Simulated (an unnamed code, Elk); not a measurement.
Where the states of CuPd lie

Space group Pm-3m (No. 221). a = 2.988 Å, b = 2.988 Å, c = 2.988 Å, α = 90.00°, β = 90.00°, γ = 90.00°
| atom | site | symmetry | x | y | z |
| --- | --- | --- | --- | --- | --- |
| Cu | 1a | m-3m | 0.0000 | 0.0000 | 0.0000 |
| Pd | 1b | m-3m | 0.5000 | 0.5000 | 0.5000 |

The runs use the primitive cell with vectors (2.988, 0.000, 0.000), (0.000, 2.988, 0.000), (0.000, 0.000, 2.988) Å, to which the k mesh refers.

The cell is COD entry 9008813, as deposited and not checked against the literature; nothing was relaxed.

Spin polarisation is left out, and whether a magnetic state lies lower isn't shown here.

Theory: Elk 11.2.3 with local patches, DFT, PBE, all-electron APW+lo, Dirac cores, scalar-relativistic bands.

Sampling and basis: a Γ-centred 10×10×10 k mesh, Fermi–Dirac smearing of 0.0544 eV, R·Kmax = 8 on the mean sphere radius, lmax = 10, no spin polarisation; the unnamed code's LAPW agrees with Elk's plain run of this crystal in finding no gap (where the two part, Elk's levels and gaps are left out).

(1) Which of the resolved shells contributes most within 0.3 eV of the Fermi level?

(2) Where is the centre of the filled Cu d states between -15 eV and the top of the filled states?

(3) Tabulate the density of states.

## Answers

(1) Pd d, with 51 % of all states there; Cu d follows with 37 %.

(2) -1.93 eV from the Fermi level.

(3) States per eV and cell, averaged over 0.4 eV, from -7.8 to 5.9 eV, with energies (bin centres) from the Fermi level; empty bins are left out. The partial columns, the largest 4 alone, are parts inside the muffin-tin spheres by angular momentum, or the part between the spheres (interstitial), summed over atoms of an element.
```tsv
E (eV)	total	Cu d	Pd d	interstitial	Cu p
-7.7	0.03	0.00	0.00	0.01	0.00
-7.4	0.09	0.00	0.00	0.05	0.00
-7.0	0.15	0.00	0.00	0.08	0.00
-6.6	0.20	0.00	0.00	0.10	0.00
-6.2	0.25	0.00	0.01	0.13	0.01
-5.8	0.33	0.01	0.02	0.16	0.01
-5.4	0.52	0.02	0.08	0.23	0.01
-5.0	1.31	0.11	0.41	0.47	0.03
-4.7	1.72	0.17	0.67	0.55	0.04
-4.3	2.24	0.49	0.96	0.56	0.04
-3.9	3.49	0.91	1.53	0.79	0.08
-3.5	4.16	1.27	1.98	0.73	0.09
-3.1	4.31	1.65	1.91	0.61	0.05
-2.7	4.83	2.28	1.74	0.62	0.06
-2.3	4.55	2.40	1.29	0.62	0.08
-2.0	2.64	1.60	0.59	0.31	0.05
-1.6	5.07	3.18	1.47	0.32	0.04
-1.2	7.91	4.90	2.50	0.40	0.04
-0.8	4.82	2.36	2.09	0.26	0.03
-0.4	4.28	1.55	2.43	0.20	0.02
0.0	1.85	0.68	0.97	0.12	0.02
0.4	0.50	0.16	0.18	0.09	0.02
0.7	0.39	0.10	0.12	0.09	0.02
1.1	0.43	0.08	0.15	0.11	0.03
1.5	0.59	0.07	0.23	0.16	0.05
1.9	0.64	0.07	0.23	0.18	0.06
2.3	0.61	0.07	0.19	0.18	0.06
2.7	0.57	0.07	0.16	0.18	0.06
3.1	0.53	0.06	0.14	0.18	0.06
3.4	0.50	0.05	0.12	0.17	0.06
3.8	0.46	0.05	0.11	0.16	0.05
4.2	0.43	0.04	0.09	0.16	0.05
4.6	0.40	0.04	0.08	0.15	0.05
5.0	0.35	0.03	0.07	0.13	0.05
5.4	0.31	0.03	0.06	0.12	0.04
5.8	0.25	0.02	0.04	0.10	0.03
```

Wall time of the runs with 2 atoms in the input: unnamed code, 60 s. They ran on one thread (processor not recorded). The unnamed code was a development build.
